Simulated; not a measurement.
The system is Ta2Se.

```
Ta Se
1.0
     3.37500    0.00000    0.00000
     0.00000    3.37500    0.00000
     0.00000    0.00000    9.83200
Ta Se
4 2
Direct
  0.00000 0.50000 0.92240
  0.50000 0.00000 0.07760
  0.00000 0.50000 0.24470
  0.50000 0.00000 0.75530
  0.00000 0.50000 0.63350
  0.50000 0.00000 0.36650
```

Base run:

```yaml
Program: an electronic-structure code
Functional: PBEsol
Potentials_or_basis: built-in PAW
Cutoff: "420 eV (not typed: the program's choice for these potentials)"
k_mesh: 8 × 8 × 3
Occupations: fermi-dirac, width 0.05 eV
Spin: no spin polarisation
Hubbard_terms: Ta d U = 8 eV
```

Its results: band gap on the k mesh none (metal or under the smearing width); pressure 12.3 GPa; largest force 1.869 eV/Å.

Question: After a change of settings the same cell gave: band gap on the k mesh none (metal or under the smearing width); pressure 3.8 GPa; largest force 1.009 eV/Å. Which change was it?
A. hubbard terms from Ta d U = 8 eV to Ta d U = 6 eV
B. hubbard terms from Ta d U = 8 eV to Ta d U = 3 eV
C. hubbard terms from Ta d U = 8 eV to none; hubbard projectors from ortho-atomic (the default) to none

Answer: A.

Caveats: spin-orbit coupling is left out, which moves the levels of the heavy elements; U without spin polarisation on a metal has little footing; the PAW data sets come from PBE, with cores solved anew for the run's functional, which leaves a small shift of forces and pressure; forces of over 1 eV/Å show positions far from the minimum, so gaps and moduli don't describe the material at rest.

Wall time of the runs with 6 atoms in the input: PBEsol band structure, 42 s; PBEsol+U band structure (7 runs), 45 to 57 s each. They ran on 2 threads of Intel Xeon at 2.5 GHz (Skylake/Cascade Lake). Launch command: `dft run input.yaml --threads 2 --pin off --max-ram 5632MiB --backend cpu --events-out ev --progress --plain --runs-dir out`. The times give a sense of scale, and aren't a controlled comparison. The hosts were shared, and the program was a development build.
